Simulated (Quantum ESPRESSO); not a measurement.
# CSO under changes of volume

One of the cells (26.051 Å³/atom); the others are scaled copies at fixed shape and fractional positions:

```
S O C
1.0
     2.60072   -3.62786    0.00000
     2.60072    3.62786    0.00000
    -0.93099    0.00000    4.14162
S O C
1 1 1
Direct
  0.31168 0.31168 0.99850
  0.78374 0.78374 0.43643
  0.58039 0.58039 0.24835
```

The cell comes from a database or a generator and needn't be the stable form of this composition.

| Quantity | Value |
| --- | --- |
| Program | Quantum ESPRESSO 7.5 |
| Functional | LDA |
| Potentials or basis | GBRV 1.5 LDA |
| Cutoff | 612 eV |
| Density cutoff | 4898 eV |
| k mesh | 7 × 7 × 7 |
| Occupations | fermi-dirac, width 0.05 eV |
| Spin | no spin polarisation |

```tsv
volume (Å³/atom)	energy over the lowest point (meV/atom)	pressure (GPa)	gap on the mesh (eV)
24.488	4.25	2.0	4.92
25.009	0.00	0.5	4.87
25.530	?	?	?
26.051	5.06	-2.1	4.79
26.572	13.52	-3.2	4.74
27.093	25.43	-4.2	4.70
27.614	40.45	-5.1	4.66
```

Task: What does the run at 25.530 Å³/atom give?

Result: Energy over the lowest point 0.42 meV/atom; pressure -0.9 GPa; gap on the mesh 4.83 eV.

Worked out: A Birch-Murnaghan fit of order 3 (a polynomial in V^(-2/3)) to the other rows has its minimum at 25.22 Å³/atom with B0 = V·E''(V) = 67 GPa and B' = 3.9 at fixed shape and positions, which overstates the stiffness. It gives 0.42 meV/atom at 25.530 Å³/atom, against the run's 0.42, and -dE/dV = -0.8 GPa, against -0.9. A straight line through the other rows of the gap, of slope -2.16 eV per unit of ln V, gives 4.83 eV, against the run's 4.83.

Energies are extrapolated to zero smearing.

Caveats: an odd mesh through Γ misses points on the zone boundary, where band edges often lie.

Time and hardware: 7 timed runs behind this (LDA single point; inputs of 3 atoms) needed 28 to 32 s of wall time each (median 31 s), on 2 MPI ranks of Arm Neoverse V2. Launch command: `OMP_NUM_THREADS=1 mpirun -n 2 pw.x -nk 2 -in pw.in > pw.out`. The hosts were shared, so the times are rough.
